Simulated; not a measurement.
A 12-atom cell of SiO2 (C222_1) from a materials database, relaxed with r2SCAN. The symmetry is C222_1 (No. 20, orthorhombic); conventional cell a = 4.929 Å, b = 8.819 Å, c = 8.203 Å, 14.86 Å³ an atom. Si is surrounded by 4 O at 1.60–1.61 Å; O is surrounded by 2 Si at 1.61 Å; O is surrounded by 2 Si at 1.60 Å.

```xyz
12
Lattice="4.9289 0.0000 -0.0492 0.0000 8.2033 0.0000 -2.4205 0.0000 4.4338" Properties=species:S:1:pos:R:3 pbc="T T T"
Si    2.0290    7.6948    1.4246
Si    2.9287    4.6242    1.4157
Si    0.4794    3.5931    2.9600
Si   -0.4203    0.5225    2.9689
O     0.8142    7.8095    2.4778
O     2.4780    6.1595    1.3344
O    -0.7646    4.5095    2.4937
O     0.9911    4.1086    4.3998
O     1.6942    3.7078    1.9068
O     0.0304    2.0578    3.0502
O     3.2730    0.4078    1.8909
O     1.5173    0.0069   -0.0152
```

3 runs of the program on this cell differ in the functional (and in the settings that go with it). Levels are in eV from each run's valence top; v1 is the last filled band, c1 the first empty one.

Run A, mean stress 0.0 GPa (compression positive):

| point | v2 | v1 | c1 | c2 |
| --- | --- | --- | --- | --- |
| Γ | -0.15 | 0.00 | 7.49 | 10.01 |
| Y | -0.57 | 0.00 | 9.94 | 10.15 |
| C₀ | -0.64 | -0.15 | 10.47 | 10.82 |
| Z | -0.30 | -0.30 | 8.39 | 8.39 |

Run B, mean stress -0.1 GPa (compression positive):

| point | v2 | v1 | c1 | c2 |
| --- | --- | --- | --- | --- |
| Γ | -0.15 | 0.00 | 8.26 | 10.79 |
| Y | -0.57 | 0.00 | 10.72 | 10.93 |
| C₀ | -0.64 | -0.15 | 11.25 | 11.61 |
| Z | -0.30 | -0.30 | 9.16 | 9.16 |

Run C, mean stress 0.0 GPa (compression positive):

| point | v2 | v1 | c1 | c2 |
| --- | --- | --- | --- | --- |
| Γ | -0.15 | 0.00 | 6.33 | 8.85 |
| Y | -0.56 | 0.00 | 8.76 | 8.97 |
| C₀ | -0.62 | -0.15 | 9.30 | 9.64 |
| Z | -0.29 | -0.29 | 7.22 | 7.22 |

Question: Match the runs to r2SCAN, HSE06, PBE0.

Answer: A is HSE06, B is PBE0, C is r2SCAN. In order of the gap: r2SCAN 6.33, HSE06 7.49, PBE0 8.26 eV.

(Simulation; spin polarisation is off.)

The stress of a hybrid is loosely converged in these runs.

The meshes of the hybrids are coarse, so their gaps aren't converged to the digits shown.

Wall time of the runs with 12 atoms in the input: PBE band structure, 2.7 s; r2SCAN single point, 3.3 s; r2SCAN relaxation, 11 s; PBE relaxation, 12 s; HSE06 single point, 31 s; PBE0 single point, 53 s. They ran on one NVIDIA H100 GPU, with 2 threads of AMD EPYC 7R13 (Zen 3). The times give a sense of scale, and aren't a controlled comparison. The hosts were shared, so the times are rough. The program was a development build.
